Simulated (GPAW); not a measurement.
# HfTe2 (P-3m1) in GPAW: notebook

Aim: see how the results for HfTe2 move with the level of theory and the settings. Levels: revPBE+D3, PBE. Tasks: relaxation of cell and atoms, single point.

Everything below comes from runs of GPAW 26.7.0. Logs are shortened: lines on timing, memory, paths and dates and some standing lists are left out, and cuts for length are marked. The log counts tension as positive stress, the text compression.

### Step 1. Starting point

It takes space group P-3m1 (No. 164, trigonal). Conventional cell: a = 3.992 Å, b = 3.992 Å, c = 7.032 Å, α = 90.00°, β = 90.00°, γ = 120.00°. Hf (site symmetry -3m) has 6 Te at 2.89 Å as nearest neighbours. Te (site symmetry 3m) has 3 Hf at 2.89 Å as nearest neighbours.

The cell is a database's computed one.

### Step 2. Relaxation of cell and atoms, revPBE+D3, target pressure 2 GPa, at which the enthalpy is minimised

run.py reads:

```python
from ase.calculators.mixing import SumCalculator
from ase.filters import FrechetCellFilter
from ase.io import read, write
from ase.optimize import BFGS
from ase.units import GPa
from dftd3.ase import DFTD3
from gpaw import GPAW, PW

atoms = read('HfTe2.xyz')

calc = GPAW(mode=PW(600),
            xc='revPBE',
            kpts={'size': (6, 6, 3), 'gamma': True},
            occupations={'name': 'fermi-dirac', 'width': 0.05},
            nbands=24,
            convergence={'density': 1e-05, 'energy': 1e-05},
            maxiter=150,
            txt='gpaw.txt')
atoms.calc = SumCalculator([calc, DFTD3(method='revpbe', damping='d3zero')])
opt = BFGS(FrechetCellFilter(atoms, scalar_pressure=2 * GPa), trajectory='relax.traj', logfile='-')
done = opt.run(fmax=0.05, steps=100)
calc.write('gs.gpw')
write('result.traj', atoms)
print('Converged:', done)
print('Cell:', atoms.cell.cellpar().round(4))
print('Volume:', round(atoms.get_volume(), 4))
print(atoms.get_scaled_positions().round(5))
```

HfTe2.xyz reads:

```xyz
3
Lattice="3.9924001523 0.0000000000 0.0000000000 -1.9962000762 3.4575199540 0.0000000000 0.0000000000 0.0000000000 7.0323627100" Properties=species:S:1:pos:R:3 pbc="T T T"
Hf     0.0000000000      0.0000000000      0.0000000000
Te     1.9962000763      1.1525066512      5.2932548408
Te    -0.0000000002      2.3050133028      1.7391078692
```

Potentials or basis: the program's PAW data sets (release 1.2.1) made for this functional, pw.

Started as:

```bash
$ OMP_NUM_THREADS=1 python run.py
```

gpaw.txt:

```text
__  _  _
 | _ |_)|_||  |
 |__||  | ||/\| - 26.7.0

Input parameters:
  mode=PW(ecut=600.0),
  convergence={'density': 1e-05, 'energy': 1e-05},
  kpts=MonkhorstPack(size=(6, 6, 3), gamma=True),
  maxiter=150,
  nbands=24,
  occupations=Occupations(name='fermi-dirac', width=0.05),
  xc=XC(name='revPBE')

Diagonalizing LCAO Hamiltonian
Converting LCAO to pw mode

             Te

         Te

       Hf

Atoms  # Å, Bohr magnetons
|   | symbol |         x |        y |        z |    initial magnetic moments |
|---|--------|-----------|----------|----------|-----------------------------|
| 0 |     Hf |  0.000000 | 0.000000 | 0.000000 | ( 0.0000,  0.0000,  0.0000) |
| 1 |     Te |  1.996200 | 1.152507 | 5.293255 | ( 0.0000,  0.0000,  0.0000) |
| 2 |     Te | -0.000000 | 2.305013 | 1.739108 | ( 0.0000,  0.0000,  0.0000) |

Unit cell  # Å
| periodic |         x |        y |        z |  lengths |     angles |
|----------|-----------|----------|----------|----------|------------|
|      yes |  3.992400 | 0.000000 | 0.000000 | 3.992400 |  90.000000 |
|      yes | -1.996200 | 3.457520 | 0.000000 | 3.992400 |  90.000000 |
|      yes |  0.000000 | 0.000000 | 7.032363 | 7.032363 | 120.000000 |

Number of symmetries: 12
Symmetry operations  # r_c * U_cc + t_c -> r_c
|    | kind |            matrix            |
|----|------|------------------------------|
|  0 |  σ   |  1, 1, 0,  0,-1, 0,  0, 0, 1 |
|  1 |  S6  |  1, 1, 0, -1, 0, 0,  0, 0,-1 |
|  2 |  E   |  1, 0, 0,  0, 1, 0,  0, 0, 1 |
|  3 |  C2  |  1, 0, 0, -1,-1, 0,  0, 0,-1 |
|  4 |  C2  |  0, 1, 0,  1, 0, 0,  0, 0,-1 |
|  5 |  C3  |  0, 1, 0, -1,-1, 0,  0, 0, 1 |
|  6 |  S6  |  0,-1, 0,  1, 1, 0,  0, 0,-1 |
|  7 |  σ   |  0,-1, 0, -1, 0, 0,  0, 0, 1 |
|  8 |  σ   | -1, 0, 0,  1, 1, 0,  0, 0, 1 |
|  9 |  i   | -1, 0, 0,  0,-1, 0,  0, 0,-1 |
| 10 |  C3  | -1,-1, 0,  1, 0, 0,  0, 0, 1 |
| 11 |  C2  | -1,-1, 0,  0, 1, 0,  0, 0,-1 |

BZ-sampling:
  Number of BZ points: 108
  Number of IBZ points: 17

  Monkhorst-Pack size: [6, 6, 3]
  Monkhorst-Pack shift: [0.08333333333333333, 0.08333333333333333, 0.0]

K-points  # in reciprocal-cell coordinates
|     |                                coordinates |     weight |
|-----|--------------------------------------------|------------|
|   0 | (  0.00000000,   0.00000000,   0.00000000) | 0.00925926 |
|   1 | (  0.00000000,   0.00000000,   0.33333333) | 0.01851852 |
|   2 | (  0.16666667,   0.00000000,  -0.33333333) | 0.05555556 |
|   3 | (  0.16666667,   0.00000000,   0.00000000) | 0.05555556 |
|   4 | (  0.16666667,   0.00000000,   0.33333333) | 0.05555556 |
|   5 | (  0.33333333,  -0.16666667,   0.00000000) | 0.05555556 |
|   6 | (  0.33333333,  -0.16666667,   0.33333333) | 0.11111111 |
|   7 | (  0.33333333,   0.00000000,  -0.33333333) | 0.05555556 |
|   8 | (  0.33333333,   0.00000000,   0.00000000) | 0.05555556 |
|   9 | (  0.33333333,   0.00000000,   0.33333333) | 0.05555556 |
| ... |                                            |            |
|  16 | (  0.50000000,   0.50000000,   0.33333333) | 0.05555556 |

Plane wave coefficients: 3273
Cutoff: 600.0 eV
[... 147 lines left out ...]
|          6 |         0.942 |     2.000 |
|          7 |         3.648 |     2.000 |
[... 8 lines left out ...]
|         16 |         9.844 |     0.000 |
|         17 |        10.128 |     0.000 |
|        ... |               |           |
|         23 |        16.769 |     0.000 |

No gap
No difference between direct/indirect transitions

Stress tensor  # eV/Ang^3
|         x |         y |         z |
|-----------|-----------|-----------|
| -0.007777 | -0.000000 |  0.000000 |
| -0.000000 | -0.007777 |  0.000000 |
|  0.000000 |  0.000000 | -0.017727 |

Forces  # eV/Ang
|        x |        y |        z |
|----------|----------|----------|
|  0.00000 | -0.00000 |  0.00000 |  # Hf   0
|  0.00000 | -0.00000 | -0.29474 |  # Te   1
| -0.00000 |  0.00000 |  0.29474 |  # Te   2

Interpolating wave functions to new cell

             Te

         Te

       Hf

Atoms  # Å, Bohr magnetons
|   | symbol |         x |        y |        z |    initial magnetic moments |
|---|--------|-----------|----------|----------|-----------------------------|
| 0 |     Hf |  0.000000 | 0.000000 | 0.000000 | ( 0.0000,  0.0000,  0.0000) |
| 1 |     Te |  1.991957 | 1.150057 | 5.282251 | ( 0.0000,  0.0000,  0.0000) |
| 2 |     Te | -0.000000 | 2.300114 | 1.742049 | ( 0.0000,  0.0000,  0.0000) |

Unit cell  # Å
| periodic |         x |        y |         z |  lengths |     angles |
|----------|-----------|----------|-----------|----------|------------|
|      yes |  3.983914 | 0.000000 | -0.000000 | 3.983914 |  90.000000 |
|      yes | -1.991957 | 3.450171 |  0.000000 | 3.983914 |  90.000000 |
|      yes | -0.000000 | 0.000000 |  7.024300 | 7.024300 | 120.000000 |

Number of symmetries: 12
Symmetry operations  # r_c * U_cc + t_c -> r_c
|    | kind |            matrix            |
|----|------|------------------------------|
|  0 |  σ   |  1, 1, 0,  0,-1, 0,  0, 0, 1 |
|  1 |  S6  |  1, 1, 0, -1, 0, 0,  0, 0,-1 |
|  2 |  E   |  1, 0, 0,  0, 1, 0,  0, 0, 1 |
|  3 |  C2  |  1, 0, 0, -1,-1, 0,  0, 0,-1 |
|  4 |  C2  |  0, 1, 0,  1, 0, 0,  0, 0,-1 |
|  5 |  C3  |  0, 1, 0, -1,-1, 0,  0, 0, 1 |
|  6 |  S6  |  0,-1, 0,  1, 1, 0,  0, 0,-1 |
|  7 |  σ   |  0,-1, 0, -1, 0, 0,  0, 0, 1 |
|  8 |  σ   | -1, 0, 0,  1, 1, 0,  0, 0, 1 |
|  9 |  i   | -1, 0, 0,  0,-1, 0,  0, 0,-1 |
| 10 |  C3  | -1,-1, 0,  1, 0, 0,  0, 0, 1 |
| 11 |  C2  | -1,-1, 0,  0, 1, 0,  0, 0,-1 |

BZ-sampling:
  Number of BZ points: 108
  Number of IBZ points: 17

  Monkhorst-Pack size: [6, 6, 3]
  Monkhorst-Pack shift: [0.08333333333333333, 0.08333333333333333, 0.0]

K-points  # in reciprocal-cell coordinates
|     |                                coordinates |     weight |
|-----|--------------------------------------------|------------|
|   0 | (  0.00000000,   0.00000000,   0.00000000) | 0.00925926 |
|   1 | (  0.00000000,   0.00000000,   0.33333333) | 0.01851852 |
|   2 | (  0.16666667,   0.00000000,  -0.33333333) | 0.05555556 |
|   3 | (  0.16666667,   0.00000000,   0.00000000) | 0.05555556 |
|   4 | (  0.16666667,   0.00000000,   0.33333333) | 0.05555556 |
|   5 | (  0.33333333,  -0.16666667,   0.00000000) | 0.05555556 |
|   6 | (  0.33333333,  -0.16666667,   0.33333333) | 0.11111111 |
|   7 | (  0.33333333,   0.00000000,  -0.33333333) | 0.05555556 |
|   8 | (  0.33333333,   0.00000000,   0.00000000) | 0.05555556 |
|   9 | (  0.33333333,   0.00000000,   0.33333333) | 0.05555556 |
| ... |                                            |            |
|  16 | (  0.50000000,   0.50000000,   0.33333333) | 0.05555556 |
[... 2082 lines left out ...]
Fermi level: 7.506
Eigenvalues  # (at kpt = [0.000, 0.000, 0.000])
| band index |      eig [eV] | occ [0-2] |
|------------|---------------|-----------|
|          0 |       -55.117 |     2.000 |
|          1 |       -23.923 |     2.000 |
|          2 |       -23.912 |     2.000 |
|          3 |       -23.912 |     2.000 |
|          4 |        -5.032 |     2.000 |
|          5 |        -3.210 |     2.000 |
[... 9 lines left out ...]
|         15 |        11.221 |     0.000 |
|         16 |        11.221 |     0.000 |
|        ... |               |           |
|         23 |        18.343 |     0.000 |

No gap
No difference between direct/indirect transitions

Stress tensor  # eV/Ang^3
|         x |         y |         z |
|-----------|-----------|-----------|
| -0.027125 |  0.000000 | -0.000000 |
|  0.000000 | -0.027125 |  0.000000 |
| -0.000000 |  0.000000 | -0.034526 |

Forces  # eV/Ang
|        x |        y |        z |
|----------|----------|----------|
|  0.00000 | -0.00000 |  0.00000 |  # Hf   0
| -0.00000 |  0.00000 |  0.03125 |  # Te   1
|  0.00000 | -0.00000 | -0.03125 |  # Te   2

# Writing to gs.gpw (mode='')
```

Wall time 3.8 min (1 thread of Arm Neoverse V1, shared host); peak memory 0.27 GiB.

Results:

- Free energy: -16.9728 eV
- Relaxed volume: 27.93 Å³/atom
- Relaxed cell: a = 3.881 Å, b = 3.881 Å, c = 6.423 Å, α = 90.00°, β = 90.00°, γ = 120.00°
- Space group after relaxing (to 0.05 Å): P-3m1 (No. 164)
- Energy change on relaxing (the enthalpy is what falls): +6.5 meV/atom
- Ionic steps: 10
- Pressure after relaxing: 2.0 GPa
- Largest force after relaxing: 0.028 eV/Å
- Band gap on the k mesh: none (metal or under the smearing width)
- Dispersion energy per atom: -0.564 eV

Forces in eV/Å, atoms in the order of the input:
```
Hf   0.000  0.000  0.000
Te   0.000  0.000  0.028
Te   0.000  0.000 -0.028
```

Step by step:
```csv
step,energy change (eV),largest force (eV/Å),pressure (GPa),volume (Å³)
1,0.0000,0.3459,0.13,97.07
2,-0.0033,0.3467,0.27,96.55
3,0.0261,0.2641,2.91,87.86
4,0.0156,0.2152,2.52,88.37
5,-0.0019,0.0140,1.44,88.95
6,-0.0025,0.1115,0.97,88.48
7,0.0068,0.2843,0.56,86.81
8,0.0202,0.3500,0.69,84.98
9,0.0250,0.2591,1.29,83.85
10,0.0195,0.0281,2.02,83.78
```

Final structure:
```xyz
3
Lattice="3.8809 0.0000 0.0000 -1.9405 3.3610 0.0000 0.0000 0.0000 6.4227" Properties=species:S:1:pos:R:3 pbc="T T T"
Hf    0.0000    0.0000    0.0000
Te    1.9405    1.1203    4.6347
Te    0.0000    2.2407    1.7880
```

Caveat: the real-space grid changes only in steps as the cell moves. Spin-orbit coupling is left out, which matters for the levels of Hf, Te.

### Step 3. Single point, PBE

run.py reads:

```python
from ase.dft.bandgap import bandgap
from ase.io import read, write
from ase.units import GPa
from gpaw import GPAW, PW

atoms = read('POSCAR')

calc = GPAW(mode=PW(340),
            xc='PBE',
            kpts={'size': (6, 6, 3), 'gamma': True},
            occupations={'name': 'fermi-dirac', 'width': 0.05},
            nbands=24,
            convergence={'density': 1e-05, 'energy': 1e-05},
            maxiter=80,
            txt='gpaw.txt')
atoms.calc = calc
energy = atoms.get_potential_energy()
forces = atoms.get_forces()
stress = atoms.get_stress()
calc.write('gs.gpw')
write('result.traj', atoms)
print(f'Energy: {energy:.6f} eV')
print('Forces (eV/A):')
print(forces.round(4))
print('Stress (GPa):', (stress / GPa).round(3))
print('Fermi level:', round(calc.get_fermi_level(), 4), 'eV')
print(f'Gap: {bandgap(calc)[0]:.4f} eV, direct: {bandgap(calc, direct=True)[0]:.4f} eV')
```

POSCAR reads:

```
HfTe2
1.0
    3.9924001523      0.0000000000      0.0000000000
   -1.9962000762      3.4575199540      0.0000000000
    0.0000000000      0.0000000000      7.0323627100
Hf Te
1 2
Direct
    0.0000000000      0.0000000000      0.0000000000
    0.6666666667      0.3333333333      0.7526993500
    0.3333333333      0.6666666667      0.2473006500
```

Potentials or basis: GPAW PAW data sets (gpaw-data 1.2.1), pw.

Started as:

```bash
$ OMP_NUM_THREADS=1 python run.py
```

gpaw.txt:

```text
__  _  _
 | _ |_)|_||  |
 |__||  | ||/\| - 26.7.0

Input parameters:
  mode=PW(ecut=340.0),
  convergence={'density': 1e-05, 'energy': 1e-05},
  kpts=MonkhorstPack(size=(6, 6, 3), gamma=True),
  maxiter=80,
  nbands=24,
  occupations=Occupations(name='fermi-dirac', width=0.05),
  xc=XC(name='PBE')

Diagonalizing LCAO Hamiltonian
Converting LCAO to pw mode

             Te

         Te

       Hf

Atoms  # Å, Bohr magnetons
|   | symbol |         x |        y |        z |    initial magnetic moments |
|---|--------|-----------|----------|----------|-----------------------------|
| 0 |     Hf |  0.000000 | 0.000000 | 0.000000 | ( 0.0000,  0.0000,  0.0000) |
| 1 |     Te |  1.996200 | 1.152507 | 5.293255 | ( 0.0000,  0.0000,  0.0000) |
| 2 |     Te | -0.000000 | 2.305013 | 1.739108 | ( 0.0000,  0.0000,  0.0000) |

Unit cell  # Å
| periodic |         x |        y |        z |  lengths |     angles |
|----------|-----------|----------|----------|----------|------------|
|      yes |  3.992400 | 0.000000 | 0.000000 | 3.992400 |  90.000000 |
|      yes | -1.996200 | 3.457520 | 0.000000 | 3.992400 |  90.000000 |
|      yes |  0.000000 | 0.000000 | 7.032363 | 7.032363 | 120.000000 |

Number of symmetries: 12
Symmetry operations  # r_c * U_cc + t_c -> r_c
|    | kind |            matrix            |
|----|------|------------------------------|
|  0 |  σ   |  1, 1, 0,  0,-1, 0,  0, 0, 1 |
|  1 |  S6  |  1, 1, 0, -1, 0, 0,  0, 0,-1 |
|  2 |  E   |  1, 0, 0,  0, 1, 0,  0, 0, 1 |
|  3 |  C2  |  1, 0, 0, -1,-1, 0,  0, 0,-1 |
|  4 |  C2  |  0, 1, 0,  1, 0, 0,  0, 0,-1 |
|  5 |  C3  |  0, 1, 0, -1,-1, 0,  0, 0, 1 |
|  6 |  S6  |  0,-1, 0,  1, 1, 0,  0, 0,-1 |
|  7 |  σ   |  0,-1, 0, -1, 0, 0,  0, 0, 1 |
|  8 |  σ   | -1, 0, 0,  1, 1, 0,  0, 0, 1 |
|  9 |  i   | -1, 0, 0,  0,-1, 0,  0, 0,-1 |
| 10 |  C3  | -1,-1, 0,  1, 0, 0,  0, 0, 1 |
| 11 |  C2  | -1,-1, 0,  0, 1, 0,  0, 0,-1 |

BZ-sampling:
  Number of BZ points: 108
  Number of IBZ points: 17

  Monkhorst-Pack size: [6, 6, 3]
  Monkhorst-Pack shift: [0.08333333333333333, 0.08333333333333333, 0.0]

K-points  # in reciprocal-cell coordinates
|     |                                coordinates |     weight |
|-----|--------------------------------------------|------------|
|   0 | (  0.00000000,   0.00000000,   0.00000000) | 0.00925926 |
|   1 | (  0.00000000,   0.00000000,   0.33333333) | 0.01851852 |
|   2 | (  0.16666667,   0.00000000,  -0.33333333) | 0.05555556 |
|   3 | (  0.16666667,   0.00000000,   0.00000000) | 0.05555556 |
|   4 | (  0.16666667,   0.00000000,   0.33333333) | 0.05555556 |
|   5 | (  0.33333333,  -0.16666667,   0.00000000) | 0.05555556 |
|   6 | (  0.33333333,  -0.16666667,   0.33333333) | 0.11111111 |
|   7 | (  0.33333333,   0.00000000,  -0.33333333) | 0.05555556 |
|   8 | (  0.33333333,   0.00000000,   0.00000000) | 0.05555556 |
|   9 | (  0.33333333,   0.00000000,   0.33333333) | 0.05555556 |
| ... |                                            |            |
|  16 | (  0.50000000,   0.50000000,   0.33333333) | 0.05555556 |

Plane wave coefficients: 1404
Cutoff: 340.0 eV

Spin-components: 1 (collinear spins)
Bands:           24
Projectors:      16
Spin-degeneracy: 2
Datatype:        complex128

Parallelization:
  kpt:    1
  domain: 1
  band:   1

Density:
  Valence electrons: 24.0
  Components: 1
  Grid points: [18 18 30]
  Charge: 0.0  # |e|

Potential:
  Grid points: [18 18 30]

species:
  Hf:
    name:    Hafnium
    Z:       72.0
    valence: 12
    core:    60
    charge:  0.0  # [|e|]
    compensation charges:
      type: gauss
      rc: 0.41  # [Å]
      lmax: 2
    cutoffs:
      filter: 2.36  # [Å]
      core: 4.02  # [Å]
    projectors
    | kind |    occ | energy [eV] | rcut [Å] |
    |------|--------|-------------|----------|
    |   5s |  2.000 |     -66.831 |    1.397 |
    |   6s |  2.000 |      -5.097 |    1.397 |
    |   5p |  6.000 |     -35.599 |    1.307 |
    |   6p |  0.000 |      -1.401 |    1.307 |
    |   5d |  2.000 |      -2.699 |    1.334 |
    |    d |        |      24.513 |    1.334 |

    Using partial waves for Hf as LCAO basis

  Te:
    name:    Tellurium
    Z:       52.0
    valence: 6
    core:    46
    charge:  0.0  # [|e|]
    compensation charges:
      type: gauss
      rc: 0.36  # [Å]
      lmax: 2
    cutoffs:
      filter: 2.09  # [Å]
      core: 3.17  # [Å]
    projectors
    | kind |    occ | energy [eV] | rcut [Å] |
    |------|--------|-------------|----------|
    |   5s |  2.000 |     -15.089 |    1.180 |
    |   5p |  4.000 |      -5.955 |    1.196 |
    |    s |        |      12.123 |    1.180 |
    |    p |        |      21.256 |    1.196 |
    |    d |        |       0.000 |    1.238 |

    Using partial waves for Te as LCAO basis

Reference energy: -779467.482143  # eV

eigensolver:
  PPCG
  Converge bands: occupied
  niter=2

density mixing:
  MSR1-Mixer
  Pratt-step length: 0.05
  Maximum mixing coefficient: 0.75
  Old densities: 10
  SVD Regularization: 0.005
  Good broyden scale: 1.0
  Trust region scale: 1.0
  Backstep threshold: 4.0
  History deletion threshold: 6.0
  Fourier metric: weight=20.0, sigma=0.015

occupation numbers:
  Fermi-Dirac:
    width: 0.0500  # eV

poisson solver:
  ecut: 2720.0  # eV

xc functional:
  name: PBE with 2 nearest neighbor stencil

convergence criteria:
- Maximum integral of absolute [dens]ity change: 1e-05 electrons / valence electron
- Maximum [total energy] change in last 3 cyles: 1e-05 eV / valence electron
- Maximum integral of absolute [eigenst]ate change: 4e-08 eV^2 / valence electron
maximum number of iterations: 80

SCF iterations
|iter     | |      energy | eigst |  dens |
|---------|-|-------------|-------|-------|
|iter:   1| |  -16.563936 | -0.37 |       |
|iter:   2| |  -16.495744 | -2.33 | -1.14 |
|iter:   3| |  -16.326107 | -1.96 | -1.18 |
|iter:   4| |  -16.326185 | -2.80 | -1.59 |
|iter:   5| |  -16.327383 | -3.74 | -1.93 |
|iter:   6| |  -16.325375 | -3.98 | -2.15 |
|iter:   7| |  -16.325385 | -5.45 | -3.12 |
|iter:   8| |  -16.325385c| -6.64 | -3.76 |
|iter:   9| |  -16.325385c| -7.95c| -4.35 |
|iter:  10| |  -16.325385c| -8.66c| -5.26c|

Converged in 10 steps
Energy contributions relative to reference atoms: (reference = -779467.482143)

Energy contributions:
  Kinetic:          25.094260
  Coulomb:         -26.166886
  Zero:             -0.234078
  External:          0.000000
  Xc:              -15.013910
  Entropy:          -0.009542
  Spinorbit:         0.000000
  ----------------------------
  Free energy:     -16.330156
  Extrapolated:    -16.325385

dipole moment: (-7.247934, -12.553790, -25.533564)  # |e|*Ang

Fermi level: 5.810
Eigenvalues  # (at kpt = [0.000, 0.000, 0.000])
| band index |      eig [eV] | occ [0-2] |
|------------|---------------|-----------|
|          0 |       -57.087 |     2.000 |
|        ... |               |           |
|          2 |       -25.871 |     2.000 |
|          3 |       -25.871 |     2.000 |
|          4 |        -6.275 |     2.000 |
|          5 |        -5.002 |     2.000 |
|          6 |         0.848 |     2.000 |
|          7 |         3.575 |     2.000 |
[... 8 lines left out ...]
|         16 |         9.766 |     0.000 |
|         17 |         9.940 |     0.000 |
|        ... |               |           |
|         23 |        16.565 |     0.000 |

No gap
No difference between direct/indirect transitions

Forces  # eV/Ang
|       x |        y |        z |
|---------|----------|----------|
| 0.00000 |  0.00000 |  0.00000 |  # Hf   0
| 0.00000 | -0.00000 | -0.22398 |  # Te   1
| 0.00000 |  0.00000 |  0.22398 |  # Te   2

Stress tensor  # eV/Ang^3
|        x |        y |         z |
|----------|----------|-----------|
| 0.002799 | 0.000000 |  0.000000 |
| 0.000000 | 0.002799 |  0.000000 |
| 0.000000 | 0.000000 | -0.006669 |

# Writing to gs.gpw (mode='')
```

Wall time 13 s (1 thread of Arm Neoverse V1, shared host); peak memory 0.15 GiB.

These settings aren't checked as converged: the numbers below hold their error.

What came out:

* Free energy: -16.3302 eV
* Pressure: 0.1 GPa
* Largest force: 0.224 eV/Å
* Band gap on the k mesh: none (metal or under the smearing width)

Caveat: the cutoff is short for stress and forces, so pressures can be off by a GPa or more; this functional lacks dispersion, which binds the layers, so the pressure and a relaxed spacing across them are unreliable.
